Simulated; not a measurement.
# Fe2Si under changes of volume

One of the cells (10.779 Å³/atom); the others are scaled copies at fixed shape and fractional positions:

```
Fe Si
1.0
    -1.34748    1.34748    4.45257
     1.34748   -1.34748    4.45257
     1.34748    1.34748   -4.45257
Fe Si
2 1
Direct
  0.66037 0.66037 0.00000
  0.33963 0.33963 0.00000
  0.00000 0.00000 0.00000
```

The cell comes from a database or a generator and needn't be the stable form of this composition.

```yaml
Program: an electronic-structure code
Functional: LDA
Potentials_or_basis: all-electron LAPW, scalar-relativistic
Cutoff: 284 eV (chosen from the basis error)
Basis_error_allowed: 0.002 eV/atom
k_mesh: 14 × 14 × 14
Occupations: fermi-dirac, width 0.05 eV
Spin: collinear spin, ferromagnetic start
Starting_moments: "[3.0, 3.0, 0.0] μB"
```

```tsv
volume (Å³/atom)	energy over the lowest point (meV/atom)	pressure (GPa)	moment (μB per cell)	largest force (eV/Å)
10.133	0.00	-1.3	2.05	0.116
10.348	5.23	-6.6	2.12	0.100
10.564	17.23	-11.3	2.18	0.080
10.779	35.24	-15.5	2.24	0.057
10.995	?	?	?	?
11.211	86.65	-22.5	2.36	0.003
11.426	118.87	-25.4	2.42	0.023
```

Problem. What does the run at 10.995 Å³/atom give?

Solution. Energy over the lowest point 58.59 meV/atom; pressure -19.2 GPa; moment 2.30 μB per cell; largest force 0.030 eV/Å.

Worked out: A Birch-Murnaghan fit of order 3 (a polynomial in V^(-2/3)) to the other rows has its minimum at 10.09 Å³/atom, just outside them, with B0 = V·E''(V) = 270 GPa and B' = 4.5 at fixed shape and positions, which overstates the stiffness. It gives 58.56 meV/atom at 10.995 Å³/atom, against the run's 58.59, and -dE/dV = -19.2 GPa, against -19.2. A straight line through the other rows of the moment, of slope 0.283 μB per Å³/atom, gives 2.30 μB, against the run's 2.30.

Energies are extrapolated to zero smearing.

Time and hardware: 7 timed runs behind this (LDA single point; inputs of 3 atoms) took 44 to 50 s of wall time each (median 47 s), on 4 threads of Arm Neoverse V2. Launch command: `dft run input.yaml --threads 4 --pin off --max-ram 12288MiB --backend cpu --events-out ev --progress --plain --runs-dir out`. The hosts were shared, and the program was a development build.
